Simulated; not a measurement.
## Could CsPbBr₃ exist in this structure?

Plane-wave DFT with scalar-relativistic PAW potentials. The crystal relaxes under PBE to Pm-3m with a = 6.003 Å, 43.26 Å³/atom. No spin polarisation.

```cif
data_structure
_symmetry_space_group_name_H-M 'Pm-3m'
_symmetry_Int_Tables_number 221
_cell_length_a 6.0027
_cell_length_b 6.0027
_cell_length_c 6.0027
_cell_angle_alpha 90.000
_cell_angle_beta 90.000
_cell_angle_gamma 90.000
_cell_volume 216.29
loop_
_atom_site_label
_atom_site_type_symbol
_atom_site_symmetry_multiplicity
_atom_site_Wyckoff_symbol
_atom_site_fract_x
_atom_site_fract_y
_atom_site_fract_z
_atom_site_occupancy
Cs1 Cs 1 a 0.00000 0.00000 0.00000 1
Pb1 Pb 1 b 0.50000 0.50000 0.50000 1
Br1 Br 3 c 0.00000 0.50000 0.50000 1
```

Q: Test it against the elements, against displacements at the zone centre and against strain.

A:
- Energy over the elements: -1.311 eV/atom (PBE, standard states in the same functional, gases uncorrected)
- Optical modes at Γ: 3 of 12 imaginary, down to 18i cm⁻¹ (PBEsol, without the LO-TO term)
- Least eigenvalue of the elastic tensor: 4 GPa (PBEsol)

It fails: atoms can lower the energy by moving within the cell. As a saddle point it would distort to lower symmetry at 0 K, though thermal motion sometimes holds such a structure on average at high temperature. The modes and the tensor belong to cells relaxed at their own level (40.48 Å³/atom for the tensor), not to the cell shown; modes and shear constants soften as a cell grows, so the larger cell shown may fail a test that the smaller one passes.

Spin–orbit coupling is left out, which can shift energies with elements as heavy as these.

Timing: 9 timed runs behind this took 1.5 s to 5.1 min of wall time each (median 8 s), on 1 to 4 threads of Arm Neoverse V1 or Intel Xeon 6975P-C (Granite Rapids), where recorded. Of these: PBE cell relaxation (5 atoms), 11 s on 4 threads; PBEsol elastic-constant run (5 atoms), 20 s on 2 threads; PBEsol phonon run, 5.1 min on 2 threads. The times give a sense of scale, and aren't a controlled comparison. Some hosts were shared, so the times are rough. The program was a development build.
